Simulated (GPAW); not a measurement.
Runs of GPAW 26.7.0 on AlCo3. Symmetry: Pm-3m, No. 221, cubic system. Conventional cell: a = 3.575 Å, b = 3.575 Å, c = 3.575 Å, α = 90.00°, β = 90.00°, γ = 90.00°. Around Co (site symmetry 4/mmm) lie 8 Co at 2.53 Å and 4 Al at 2.53 Å. Al (site symmetry m-3m) is surrounded by 12 Co at 2.53 Å. The cell comes from a database or a generator and needn't be the stable form of this composition.

| task | level | U | cell | k mesh | band path | band points | optimizer | fmax | max steps | gap on the mesh (eV) | pressure (GPa) | moment (μB) | relaxed volume (Å³/atom) |
| --- | --- | --- | --- | --- | --- | --- | --- | --- | --- | --- | --- | --- | --- |
| band structure | PBEsol+U | Co d U = 8 eV | as given | 8 × 8 × 8 | GXMGRX,MR | 100 | - | - | - | - | 32.3 | 5.92 | - |
| relaxation of cell and atoms | PBEsol+D3(BJ) | - | relaxed | 6 × 6 × 6 | - | - | BFGS | 0.02 eV/Å | 60 | none | 0.0 | 3.65 | 10.71 |
| band structure | PBEsol+U | Co d U = 3 eV | as given | 8 × 8 × 8 | GXMGRX,MR | 100 | - | - | - | - | (b) | 4.86 | - |
| band structure | PBEsol+U | Co d U = 2 eV | as given | 8 × 8 × 8 | GXMGRX,MR | 100 | - | - | - | - | (a) | 4.63 | - |
| band structure | PBEsol+U | Co d U = 4 eV | as given | 8 × 8 × 8 | GXMGRX,MR | 100 | - | - | - | - | 6.8 | 4.88 | - |
| band structure | PBEsol | - | as given | 8 × 8 × 8 | GXMGRX,MR | 100 | - | - | - | - | -7.1 | 3.86 | - |
| relaxation of cell and atoms | PBEsol | - | relaxed | 6 × 6 × 6 | - | - | BFGS | 0.02 eV/Å | 60 | none | 0.0 | 3.73 | 11.01 |
| band structure | PBEsol+U | Co d U = 1 eV | as given | 8 × 8 × 8 | GXMGRX,MR | 100 | - | - | - | - | -5.1 | 4.14 | - |
| relaxation of cell and atoms | PBEsol+D3 | - | relaxed | 6 × 6 × 6 | - | - | BFGS | 0.02 eV/Å | 60 | none | -0.1 | 3.65 | 10.71 |
| relaxation of cell and atoms | PBEsol+D3(BJ)+ATM | - | relaxed | 6 × 6 × 6 | - | - | BFGS | 0.02 eV/Å | 60 | none | 0.0 | 3.67 | 10.77 |
| relaxation of cell and atoms | PBEsol+D4 | - | relaxed | 6 × 6 × 6 | - | - | BFGS | 0.02 eV/Å | 60 | none | 0.0 | 3.69 | 10.84 |
| band structure | PBEsol+U | Co d U = 6 eV | as given | 8 × 8 × 8 | GXMGRX,MR | 100 | - | - | - | - | 20.1 | 5.76 | - |

Alike in all rows: potentials or basis PAW data sets generated in the run's folder for this functional, pw; spin collinear, ferromagnetic start; cutoff (eV) 600; smearing fermi-dirac 0.05 eV.

Problem. Fill in the values left out.

Solution. (a) -0.2; (b) 4.2.

Caveats: the U is typed as a test and isn't derived for this compound (some runs); each step starts from the last one's moments, so a moment once lost doesn't come back (some runs); the real-space grid changes only in steps as the cell moves (some runs); pairwise dispersion overbinds metals, which lowers pressure and volume (some runs); the pressure on the cell as given is tens of GPa (some runs).

A k mesh can miss the band edges.

A gap of «none» marks a metal or a gap under the smearing width.

Not every run made on this cell is shown here.

Run times: 12 timed runs behind this (inputs of 4 atoms) needed 2.8 to 5.4 min of wall time each (median 4 min), on one thread of Arm Neoverse V1 or Arm Neoverse V2. For example: PBEsol cell relaxation, 2.8 min; PBEsol+D3(BJ) cell relaxation, 2.9 min; PBEsol+D3 cell relaxation, 2.9 min; PBEsol+D4 cell relaxation, 3 min; PBEsol band structure, 3.9 min; PBEsol+U band structure (6 runs), 4.2 to 5.4 min each. The times give a sense of scale, and aren't a controlled comparison. The hosts were shared with other jobs.
